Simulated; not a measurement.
# BaSn2 (P-3m1): a single-point run

The task is a single-point run on BaSn2 (P-3m1). The structure is shown as the input types it.

Method: DFT PBE, scalar-relativistic, plane waves, PAW.

2 further runs of the same task are left out: 1 that didn't finish, 1 set aside as unsound or not needed. Runs told in other sessions of the task aren't counted.

## Step 1: The system as given

It takes space group P-3m1 (No. 164, trigonal). The conventional cell has a = 3.331 Å, b = 3.331 Å, c = 3.900 Å, α = 90.00°, β = 90.00°, γ = 120.00°. Around Ba (site symmetry -3m) lie 6 Sn at 2.47 Å. Sn (site symmetry 3m) has 3 Sn at 2.09 Å and 3 Ba at 2.47 Å in its first shell of neighbours.

Coordinates:

```
Ba Sn
1.0
     3.33076    0.00000    0.00000
    -1.66538    2.88452    0.00000
     0.00000    0.00000    3.89985
Ba Sn
1 2
Direct
  0.00000 0.00000 0.50000
  0.66667 0.33333 0.89594
  0.33333 0.66667 0.10406
```

## Step 2: The run

File input.yaml:

```yaml
crystal:
  lattice:
    - [3.33075574, 0.0, 0.0]
    - [-1.66537787, 2.88451908, 0.0]
    - [0.0, 0.0, 3.89985393]
  atoms:
    - { symbol: Ba, position: [0.0, 0.0, 0.5] }
    - { symbol: Sn, position: [0.6666666666667, 0.3333333333333, 0.8959392322] }
    - { symbol: Sn, position: [0.3333333333333, 0.6666666666667, 0.1040607678] }
basis:
  ecutwfc: 420
  ecutrho_ratio: 4
kpoints:
  mp_grid: { grid: [8, 8, 6] }
hamiltonian:
  xc: pbe
scf:
  occupations: { method: gaussian, width: 0.05 }
  max_iter: 100
output:
  forces: true
  stress: true
```

Command:

```
> dft run input.yaml --threads 2 --pin off --max-ram 2662MiB --backend cpu --events-out ev --progress --plain --runs-dir out
```

What happens when this is run?

The run converged and reported no error. It gives a pressure of 386 GPa and a largest force of 7.7 eV/Å, which is large; a structure far from rest gives such values too, whatever the setting.

The structure was scaled down until the atoms press into each other. The shortest distance in the input is 2.09 Å, between atoms 2 (Sn) and 3 (Sn).

Remedy: use the intended lattice or bond lengths.

Run times: of two timed runs behind this (inputs of 3 atoms), the shorter needed 1.7 s of wall time and the longer 28 s, on 2 threads of Arm Neoverse V2. Of these: PBE single point, 28 s. The hosts were shared, and the program was a development build.
